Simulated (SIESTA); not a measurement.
**WO3 under changes of volume**

One of the cells (13.785 Å³/atom); the others are scaled copies at fixed shape and fractional positions:

```
CELL_PARAMETERS angstrom
3.80620 0.00000 0.00000
0.00000 3.80620 0.00000
0.00000 0.00000 3.80620
ATOMIC_POSITIONS crystal
W 0.00000 0.00000 0.00000
O 0.50000 0.00000 0.00000
O 0.00000 0.50000 0.00000
O 0.00000 0.00000 0.50000
```

The cell comes from a database or a generator and needn't be the stable form of this composition.

* Program: SIESTA 5.4.2
* Functional: LDA
* Potentials or basis: PseudoDojo 0.4 standard (LDA files)
* Basis: DZP (energy shift 0.003 Ry; two zetas on semicore shells)
* Grid cutoff: 800 Ry
* Energy shift: 0.003 Ry
* k mesh: 7 × 7 × 7
* Occupations: fermi-dirac, width 0.05 eV
* Spin: no spin polarisation

| volume (Å³/atom) | energy over the lowest point (meV/atom) | pressure (GPa) | gap on the mesh (eV) |
| --- | --- | --- | --- |
| 12.958 | 50.34 | 19.3 | 0.39 |
| 13.234 | 23.03 | 12.6 | 0.37 |
| 13.510 | ? | ? | ? |
| 13.785 | 0.00 | 1.2 | 0.34 |
| 14.061 | 2.17 | -3.6 | 0.32 |
| 14.337 | 12.19 | -8.0 | 0.30 |
| 14.612 | 29.34 | -11.8 | 0.29 |

Q: What does the run at 13.510 Å³/atom give?

A: Energy over the lowest point 6.60 meV/atom; pressure 6.6 GPa; gap on the mesh 0.35 eV.

Worked out: A Birch-Murnaghan fit of order 3 (a polynomial in V^(-2/3)) to the other rows has its minimum at 13.85 Å³/atom with B0 = V·E''(V) = 250 GPa and B' = 4.3. It gives 6.62 meV/atom at 13.510 Å³/atom, against the run's 6.60, and -dE/dV = 6.6 GPa, against 6.6. A straight line through the other rows of the gap, of slope -0.846 eV per unit of ln V, gives 0.35 eV, against the run's 0.35.

Energies are extrapolated to zero smearing.

Caveats: short orbitals over semicore shells can move pressures by several GPa; spin-orbit coupling is left out, which moves the levels of the heavy elements; an odd mesh through Γ misses points on the zone boundary, where band edges often lie; the basis of atomic orbitals isn't converged, which shifts pressures, moduli and gaps.

Timing: 7 timed runs behind this (LDA single point; inputs of 4 atoms) took 34 to 42 s of wall time each (median 38 s), on one thread of Intel Xeon 6975P-C (Granite Rapids). Launch command of the longest: `siesta < WO3.fdf > WO3.out 2>&1`. The hosts were shared with other jobs, which can slow a run.
